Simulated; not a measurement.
NMR crystallography of BeH₂O₂: given against relaxed positions

Start: an entry of the Crystallography Open Database (COD).

```cif
data_BeH2O2
_symmetry_space_group_name_H-M 'P2_12_12_1'
_symmetry_Int_Tables_number 19
_cell_length_a 4.5259
_cell_length_b 4.6314
_cell_length_c 7.0193
_cell_angle_alpha 90.000
_cell_angle_beta 90.000
_cell_angle_gamma 90.000
loop_
_atom_site_label
_atom_site_type_symbol
_atom_site_symmetry_multiplicity
_atom_site_Wyckoff_symbol
_atom_site_fract_x
_atom_site_fract_y
_atom_site_fract_z
Be Be 4 a 0.0340 0.7046 0.6274
H5 H 4 a 0.2740 0.0940 0.5640
H9 H 4 a 0.3520 0.4270 0.7786
O13 O 4 a 0.1892 0.1081 0.0450
O17 O 4 a 0.1527 0.4120 0.7276
```

One atom of each set is listed.

All values are calculated (DFT, PBE, plane waves and PAW, scalar-relativistic, 420 eV cutoff, Γ-centred 5×5×4 k-points, Fermi–Dirac smearing 0.02 eV), not measured.

The largest force at the start is 0.92 eV/Å. Relaxing the ions at fixed cell moves them by 0.120 Å at most (atom 15, O) and 0.098 Å rms.

```
site  moved (Å)                                      first shell before                                       first shell after  V_zz before (10²¹ V/m²)  η before
  Be      0.071                                      4 O at 1.62–1.64 Å                                      4 O at 1.63–1.66 Å                   -0.063      0.95
  H5      0.110                                           1 O at 0.96 Å                                           1 O at 0.99 Å                     4.30      0.05
  H9      0.090                                           1 O at 0.97 Å                                           1 O at 0.99 Å                     3.89      0.05
 O13      0.120  1 H at 0.96 Å, 2 Be at 1.63–1.64 Å; also 1 H at 1.97 Å       1 H at 0.99 Å, 2 Be at 1.65 Å; also 1 H at 1.82 Å                    10.63      0.51
 O17      0.089  1 H at 0.97 Å, 2 Be at 1.62–1.63 Å; also 1 H at 1.95 Å  1 H at 0.99 Å, 2 Be at 1.63–1.66 Å; also 1 H at 1.82 Å                    10.73      0.50
```

Problem. How do the gradients change?

Solution. 

| site | V_zz after | η after | change of V_zz |
| --- | --- | --- | --- |
| Be | 0.066 | 0.76 | – |
| H5 | 3.37 | 0.05 | -0.93 |
| H9 | 3.30 | 0.05 | -0.59 |
| O13 | 9.92 | 0.53 | -0.71 |
| O17 | 9.80 | 0.50 | -0.93 |

The largest change of V_zz along a kept axis is on O17, from 10.73 to 9.80. In per cent, |V_zz| changes by -22 to -15 on H, -9 to -7 on O (all sites that start above 0.5). On Be the largest principal value lies along another axis in the second run, so the two V_zz can't be compared directly. The bonds to hydrogen get longer (H–O from 0.96 to 0.99 Å), and the gradient at hydrogen falls steeply with it.

Before: At this cell the principal stresses reach 7 GPa in size with PBE, which can matter for small gradients.

Time and hardware: of two timed runs behind this (inputs of 20 atoms), the shorter took 35 s of wall time and the longer 96 s, on one thread of Arm Neoverse V1. Launch command: `dft run input.yaml --threads 1 --pin off --max-ram 2560MiB --backend cpu --events-out ev --progress --plain --runs-dir out`. The hosts were shared, and the program was a development build.
